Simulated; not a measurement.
Ag under changes of volume

One of the cells (17.806 Å³/atom); the others are scaled copies at fixed shape and fractional positions:

```xyz
2
Lattice="2.9300 0.0000 0.0000 -1.4650 2.5375 0.0000 0.0000 0.0000 4.7900" Properties=species:S:1:pos:R:3 pbc="T T T"
Ag    1.4650    0.8458    3.5925
Ag    0.0000    1.6916    1.1975
```

This isn't the form of Ag at room conditions, which is fcc.

```yaml
Program: an electronic-structure code
Functional: r2SCAN
Potentials_or_basis: all-electron LAPW, scalar-relativistic
Cutoff: 233 eV (chosen from the basis error)
Basis_error_allowed: 0.001 eV/atom
k_mesh: 10 × 10 × 6
Occupations: fermi-dirac, width 0.05 eV
Spin: no spin polarisation
```

| volume (Å³/atom) | energy over the lowest point (meV/atom) | pressure (GPa) |
| --- | --- | --- |
| 16.738 | 7.89 | 4.2 |
| 17.094 | 1.34 | 1.7 |
| 17.450 | 0.00 | -0.5 |
| 17.806 | 3.20 | -2.4 |
| 18.162 | 10.35 | -4.0 |
| 18.518 | ? | ? |
| 18.875 | 34.53 | -6.7 |

Q: What does the run at 18.518 Å³/atom give?

A: Energy over the lowest point 20.94 meV/atom; pressure -5.5 GPa.

Worked out: A Birch-Murnaghan fit of order 3 (a polynomial in V^(-2/3)) to the other rows has its minimum at 17.37 Å³/atom with B0 = V·E''(V) = 103 GPa and B' = 5.8 at fixed shape and positions, which overstates the stiffness. It gives 20.93 meV/atom at 18.518 Å³/atom, against the run's 20.94, and -dE/dV = -5.5 GPa, against -5.5.

Energies are extrapolated to zero smearing.

Time and hardware: 7 timed runs behind this (r2SCAN single point; inputs of 2 atoms) needed 14 to 23 s of wall time each (median 18 s), on one thread of Intel Xeon at 2.7 GHz. Launch command: `dft run input.yaml --threads 1 --pin off --max-ram 3072MiB --backend cpu --events-out ev --progress --plain --runs-dir out`. The hosts were shared, so the times are rough. The program was a development build.
